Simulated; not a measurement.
# ScIn$_{3}$: enthalpy under pressure, worked through

Theory: DFT r2SCAN, scalar-relativistic, plane waves, PAW. (500 eV cutoff, 10×10×10 k-mesh, Gaussian smearing of 0.10 eV, no spin polarisation)

Starting point, cell and atoms relaxed:

```yaml
crystal:
  lattice:
    - [4.49257, 0.00000, 0.00000]
    - [0.00000, 4.49257, 0.00000]
    - [0.00000, 0.00000, 4.49257]
  atoms:
    - { symbol: Sc, position: [0.00000, 0.00000, 0.00000] }
    - { symbol: In, position: [0.00000, 0.50000, 0.50000] }
    - { symbol: In, position: [0.50000, 0.00000, 0.50000] }
    - { symbol: In, position: [0.50000, 0.50000, 0.00000] }
```

Cell and atoms were relaxed at each target pressure within the start's symmetry (Pm-3m), at zero temperature; other phases can be more stable under pressure. H = E + PV with P the target; E is the free energy at the smearing used, whose derivative the pressure is, per atom and counted from zero pressure.

```
P (GPa) V (Å³/atom) E − E0 (meV) H − H0 (meV)
      0       22.669           0.0           0.0
      3       21.737           8.3         415.3
      8       20.521          49.0        1073.7
     15       19.297         135.3        1941.9
     30       17.546         374.6        3660.0
     60       15.499         930.7        6734.9
```

Q: Thermodynamics gives dH/dP = V along a relaxed path. Integrate V over P by the trapezoid rule and compare with the computed enthalpies.

A: With 1 eV/Å³ = 160.22 GPa, each step adds the mean volume times ΔP / 160.22:
| P (GPa) | ∫V dP (meV) | H − H0 (meV) | difference (meV) |
| --- | --- | --- | --- |
| 3 | 415.7 | 415.3 | 0.5 |
| 8 | 1075.1 | 1073.7 | 1.4 |
| 15 | 1944.9 | 1941.9 | 3.1 |
| 30 | 3669.6 | 3660.0 | 9.6 |
| 60 | 6763.3 | 6734.9 | 28.4 |

V(P) curves upward, so the trapezoid rule runs high; integrating a smooth curve through the same points (P as a polynomial of degree 4 in ln V) puts that excess at about 27.7 meV at 60 GPa, against the 28.4 meV found.

Q: At 60 GPa, how much of the enthalpy change is stored energy and how much is the PV term?

A: E rises by 931 meV/atom and PV is 60 × 15.499 / 160.22 = 5804 meV/atom, so PV makes 86 % of ΔH. So between rival structures at high pressure a small difference in volume can outweigh the difference in energy: 1 % of this volume is worth 58.0 meV/atom at this pressure.

Q: What bulk modulus do the lowest pressures give?

A: From the pressures that the runs reached, -3.01 GPa (23.869 Å³) and 2.98 GPa (21.737 Å³), B = −ΔP/Δln V = 5.99 / 0.0936 = 64 GPa, a mean over that range.

Cost: 7 of the runs behind this (inputs of 4 atoms) needed 73 s to 1.7 min of wall time each (median 80 s), on one thread of Arm Neoverse V1 or Arm Neoverse V2. For example: r2SCAN cell relaxation, 80 s. Launch command: `dft run input.yaml --threads 1 --pin off --max-ram 2560MiB --backend cpu --events-out ev --progress --plain --runs-dir out`. The hosts were shared with other jobs. The program was a development build.
